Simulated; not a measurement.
**Stress against strain in MoSe$_{2}$**

```
CELL_PARAMETERS angstrom
1.64600 0.95032 6.46400
-1.64600 0.95032 6.46400
0.00000 -1.90064 6.46400
ATOMIC_POSITIONS crystal
Mo 0.66670 0.66670 0.66670
Se 0.25037 0.25037 0.25037
Se 0.41670 0.41670 0.41670
```

Atoms are numbered in the order listed.

Conventional cell: a = 3.292 Å, b = 3.292 Å, c = 19.392 Å, α = 90.00°, β = 90.00°, γ = 120.00°. Mo (atom 1) has 6 Se at 2.49 Å as nearest neighbours. Se (atom 2) is surrounded by 3 Mo at 2.49 Å. Se (atom 3) is surrounded by 3 Mo at 2.49 Å.

The geometry is COD entry 1528933, unchecked; take it as a test cell.

Method: DFT, PBEsol, all-electron LAPW, scalar-relativistic.

Settings: a Γ-centred 14×14×14 k mesh, Fermi–Dirac smearing of 0.08 eV, basis error target 0.5 meV/atom, no spin polarisation.

The strain is applied along the Cartesian axes of the cell as listed (the other components stay zero). Fractional coordinates are held (clamped ions).

σ is the change of stress from the unstrained cell, whose pressure is 2.89 GPa (positive in compression); in σ tension is positive, so slopes are stress–strain coefficients at that pressure.

Only quantities that a quadratic follows smoothly over the whole series are listed; rougher ones are left out.

```tsv
εxx = εyy	σzz (GPa)	σxx (GPa)
-0.0200	-4.72	-6.46
0.0000	0.00	0.00
0.0100	2.02	2.80
0.0200	3.84	5.34
```

(1) Fit the series and read off the stiffness at zero strain.

(2) One run, at εxx = εyy = -0.0100, is withheld. Predict its row.

Answers

(1) Least-squares fits y = p0 + p1 x + p2 x² to the rows give σzz (GPa): p1 = 214, p2 = -1100; σxx (GPa): p1 = 295, p2 = -1400. So C13 + C23 = 214 GPa and C11 + C12 = 295 GPa, for these axes.

(2) The fits give -2.25, -3.09; the run gave -2.24, -3.08.

Time and hardware: 5 timed runs behind this (inputs of 3 atoms) needed 9.4 to 11 min of wall time each (median 9.5 min), on one thread of Arm Neoverse V1 or Arm Neoverse V2. Launch command: `dft run input.yaml --threads 1 --pin off --max-ram 4096MiB --backend cpu --events-out ev --progress --plain --runs-dir out`. The hosts were shared with other jobs. The program was a development build.
